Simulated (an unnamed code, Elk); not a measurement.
**TiO$_{2}$: computed DOS**

```cif
data_structure
_symmetry_space_group_name_H-M 'P 1'
_symmetry_Int_Tables_number 1
_cell_length_a 5.4582
_cell_length_b 5.4582
_cell_length_c 5.4582
_cell_angle_alpha 139.426
_cell_angle_beta 139.426
_cell_angle_gamma 58.726
_cell_volume 68.15
loop_
_atom_site_label
_atom_site_type_symbol
_atom_site_fract_x
_atom_site_fract_y
_atom_site_fract_z
_atom_site_occupancy
Ti1 Ti 0.00000 0.00000 0.00000 1
Ti2 Ti 0.75000 0.25000 0.50000 1
O1 O 0.20660 0.20660 0.00000 1
O2 O 0.95660 0.45660 0.50000 1
O3 O 0.54340 0.04340 0.50000 1
O4 O 0.79340 0.79340 0.00000 1
```

The runs use the primitive cell with vectors (-1.893, 1.893, 4.757), (1.893, -1.893, 4.757), (1.893, 1.893, -4.757) Å, to which the k mesh refers.

The cell comes from COD entry 9009086, which wasn't checked; take it as a given geometry.

The calculation used DFT, PBE, all-electron APW+lo, Dirac cores, scalar-relativistic bands (Elk 11.2.3 with local patches).

Sampling and basis: a Γ-centred 10×10×10 k mesh, Fermi–Dirac smearing of 0.0816 eV, R·Kmax = 7.5 on the mean sphere radius, lmax = 10, no spin polarisation; the unnamed code's LAPW agrees with Elk's plain run of this crystal within 0.15 eV in the gap (where the two part, Elk's levels and gaps are left out).

States per eV and cell, averaged over 0.6 eV, from -4.9 to 3.6 eV, with energies (bin centres) from the valence-band top; empty bins are left out. The partial columns, the largest 4 alone, are parts inside the muffin-tin spheres by angular momentum, or the part between the spheres (interstitial), summed over atoms of an element.

```
E (eV)  total   O p  interstitial  Ti d  Ti p
  -4.7   2.69  1.23          1.03  0.33  0.03
  -4.1   5.81  2.66          2.13  0.83  0.10
  -3.6   6.21  2.89          2.28  0.86  0.10
  -3.0   3.87  1.87          1.38  0.54  0.04
  -2.4   5.07  2.56          1.83  0.55  0.06
  -1.8   4.76  2.62          1.60  0.40  0.07
  -1.3   4.45  2.68          1.39  0.25  0.07
  -0.7   6.38  4.12          1.91  0.22  0.07
  -0.1   2.27  1.51          0.67  0.06  0.01
   2.2   0.10  0.00          0.02  0.07  0.00
   2.8   2.04  0.09          0.42  1.52  0.00
   3.4   7.87  0.51          1.39  5.86  0.02
```

Problem. Which of the resolved shells contributes most in the top eV of the valence band?

Solution. O p, with 65 % of all states there; Ti d follows with 3 %.

Problem. Where is the centre of the filled Ti d states between -14 eV and the top of the filled states?

Solution. -3.02 eV from the valence-band top.

Wall times with 6 atoms in the input: unnamed code, 3.2 min on 2 threads of Arm Neoverse V2. Each time covers all that its run computed. The hosts were shared, so the times are rough. The unnamed code was a development build.
